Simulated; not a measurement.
**Te2Pd: a single-point run**

The task is a single-point run on Te2Pd. The structure is shown as the input types it.

The COD entry's cell or inner coordinates are ideal or old and differ from later refinements, so a difference from it is no clean test against experiment.

Computed with an electronic-structure code (density functional or hybrid calculation with the settings of its input, plane waves (as first typed), unless a step's input says otherwise).

2 further runs of the same task are left out: 2 that didn't finish.

## (1) Starting point

It takes space group P-3m1 (No. 164, trigonal). The conventional cell has a = 4.054 Å, b = 4.054 Å, c = 5.183 Å, α = 90.00°, β = 90.00°, γ = 120.00°. Te (site symmetry 3m) has 3 Pd at 2.71 Å as nearest neighbours. Pd (site symmetry -3m) is surrounded by 6 Te at 2.71 Å.

Coordinates:

```xyz
3
Lattice="4.0536 0.0000 0.0000 -2.0268 3.5105 0.0000 0.0000 0.0000 5.1831" Properties=species:S:1:pos:R:3 pbc="T T T"
Te    0.0000    2.3404    1.3640
Te    2.0268    1.1702    3.8192
Pd    0.0000    0.0000    0.0000
```

## (2) The calculation

Contents of input.yaml:

```yaml
crystal:
  lattice:
    - [4.0536264125, 0.0, 0.0]
    - [-2.0268132062, 3.5105434507, 0.0]
    - [0.0, 0.0, 5.1831205058]
  atoms:
    - { symbol: Te, position: [0.3333333333, 0.6666666667, 0.2631558229] }
    - { symbol: Te, position: [0.6666666667, 0.3333333333, 0.7368441771] }
    - { symbol: Pd, position: [0.0, 0.0, 0.0] }
kpoints:
  mp_grid: { grid: [6, 6, 4] }
hamiltonian:
  xc: r2scan
scf:
  occupations: { method: fermi_dirac, width: 0.02 }
  n_extra_bands: 4
  max_iter: 74
output:
  forces: true
  stress: true
  eigenvalues: true
basis:
  ecutwfc: 120
```

Launch:

```console
$ dft run input.yaml --threads 4 --pin off --max-ram 3686MiB --backend cpu --events-out ev --progress --plain --runs-dir out
```

What happens when this is run?

The program finished normally, with warnings (cutoff below recommended). It gives a pressure of 16 GPa, which is large; a structure far from rest gives such values too, whatever the setting.

Look at the input: basis.ecutwfc is 120. The basis cutoff is far too low: the plane waves can't represent the orbitals near the cores. The potentials' recommended cutoff is 500 eV.

Run again and compare: delete basis.ecutwfc (the default then holds).

Time and hardware: of two timed runs behind this (inputs of 3 atoms), the shorter needed 3.6 s of wall time and the longer 7.1 s, on 4 threads (processor not recorded). For example: r2SCAN single point, 7.1 s. The program was a development build.
